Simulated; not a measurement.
**InP: stiffness from a series of strains**

```
CELL_PARAMETERS angstrom
0.00000 2.85500 2.85500
2.85500 0.00000 2.85500
2.85500 2.85500 0.00000
ATOMIC_POSITIONS crystal
In 0.00000 0.00000 0.00000
P 0.50000 0.50000 0.50000
```

Atom numbers follow the list: In1, P2.

The geometry is COD entry 1538565, unchecked; take it as a test cell.

No spin–orbit coupling, which matters for the heavy atoms here.

Method: DFT, PBE, all-electron LAPW, scalar-relativistic.

Settings: a Γ-centred 11×11×11 k mesh, Fermi–Dirac smearing of 0.03 eV, basis error target 0.25 meV/atom, no spin polarisation.

The strain is applied along the Cartesian axes of the cell as listed (the other components stay zero). Fractional coordinates are held (clamped ions).

σ is the change of stress from the unstrained cell, whose pressure is -5.36 GPa (positive in compression); in σ tension is positive, so slopes are stress–strain coefficients at that pressure. In a metal the k mesh adds noise.

Only quantities that a quadratic follows smoothly over the whole series are listed; rougher ones are left out.

```tsv
εxx = εyy	σzz (GPa)	σxx (GPa)
-0.0300	-1.21	-4.51
-0.0200	-0.74	-2.77
-0.0100	-0.36	-1.27
0.0000	0.00	0.00
0.0100	0.36	1.09
0.0300	1.04	2.73
```

Fit the series and read off the stiffness at zero strain.

Least-squares fits y = p0 + p1 x + p2 x² to the rows give σzz (GPa): p1 = 37.1, p2 = -100; σxx (GPa): p1 = 120, p2 = -1000. So 2 C12 = 37 GPa and C11 + C12 = 120 GPa.

One run, at εxx = εyy = 0.0200, is withheld. Predict its row.

The fits give 0.71, 2.02; the run gave 0.68, 2.00.

Cost: 7 timed runs behind this (inputs of 2 atoms) took 11 to 28 s of wall time each (median 15 s), on one thread of Arm Neoverse V2 or Intel Xeon 6975P-C (Granite Rapids), where recorded. Launch command of the longest: `dft run input.yaml --threads 1 --pin off --max-ram 3072MiB --backend cpu --events-out ev --progress --plain --runs-dir out`. Some hosts were shared with other jobs. The program was a development build.
